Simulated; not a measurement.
**Pressure series of CdTe (P6_3mc)**

```
CELL_PARAMETERS angstrom
4.58459 0.00000 0.00000
-2.29229 3.97037 0.00000
0.00000 0.00000 7.51848
ATOMIC_POSITIONS crystal
Cd 0.33333 0.66667 0.00028
Cd 0.66667 0.33333 0.50028
Te 0.33333 0.66667 0.37472
Te 0.66667 0.33333 0.87472
```

This is the zero-pressure cell under PBEsol. Cell and atoms are relaxed by PAW (default files of the program, cutoff 420 eV, stress met within about 0.05 GPa) at each pressure, in this structure whether or not another phase would take over; P is the pressure reached, less that of this cell. Levels come from PBEsol, all-electron LAPW, with spin-orbit coupling; k mesh 6×6×4, fixed occupations, basis error target 0.5 meV/atom. Conduction levels are in eV over the valence top (at Γ), at fixed fractional wave vectors.

```
P (GPa)    V/V₀     c/a      Γ  A ∥ z  L (oblique)  M ⊥ z
  -1.96  1.0563  1.6369  0.257  1.584        1.904  2.093
   0.00  1.0000  1.6399  0.413  1.676        1.906  2.076
   2.04  0.9564  1.6414  0.545  1.744        1.897  2.039
   4.00  0.9226  1.6438  0.651  1.796        1.879  2.001
   7.03  0.8809  1.6511  0.780  1.867        1.833  1.945
  10.03       ?       ?      ?      ?            ?      ?
  15.02  0.8034  1.6795  0.983  2.024        1.657  1.821
```

Task: Fit the third-order Birch-Murnaghan equation to the rows shown.

Result: With f = [(V₀/V)^(2/3) − 1]/2, the normalised pressure F = P/[3f(1 + 2f)^(5/2)] is 39.9 GPa at f = -0.0179, 41.8 GPa at f = 0.0151, 42.3 GPa at f = 0.0276, 43.0 GPa at f = 0.0441, 44.3 GPa at f = 0.0786. The line F = B₀[1 + (3/2)(B′ − 4)f] gives B₀ = 40.9 GPa and B′ = 4.7.

Task: What are the volume deformation potentials and pressure coefficients of these levels at zero pressure?

Result: 

```csv
level,dE/dlnV (eV),dE/dP = −(dE/dlnV)/B₀ (meV/GPa),mean slope up to 2.0 GPa (meV/GPa)
Γ,-2.94,71.9,64.7
A ∥ z,-1.57,38.4,33.3
L (oblique),0.07,-1.7,-4.2
M ⊥ z,0.60,-14.7,-17.8
```

dE/dlnV is the slope of a cubic fit in ln V at V₀. The last column is read from two rows and shows how the slope bends with pressure.

Task: What belongs in the row at 10.03 GPa?

Result: The fits give V/V₀ = 0.8475 and Γ = 0.875 eV. Computed: V/V₀ = 0.8476, c/a = 1.6578, Γ = 0.883, A ∥ z = 1.923, L (oblique) = 1.783, M ⊥ z = 1.891.

Limits of these numbers: the structure is a database entry and needn't be the stable phase; no other phase was computed; many crystals of this kind change structure within this range, and rows or crossings beyond such a change describe a metastable lattice; the frozen-core PAW files of the relaxations were fitted under PBE, their cores solved anew for this functional; semilocal gaps are low, and the spacing of valleys can be off by tenths of an eV; levels are read at fixed fractional k, so an edge that moves off these points is missed.

Run times: 14 timed runs behind this (inputs of 4 atoms) took 18 s to 4.8 min of wall time each (median 2.1 min), on one thread of Intel Xeon 6975P-C (Granite Rapids). Launch command: `dft run input.yaml --threads 1 --pin off --max-ram 3072MiB --backend cpu --events-out ev --progress --plain --runs-dir out`. The hosts were shared, and the program was a development build.
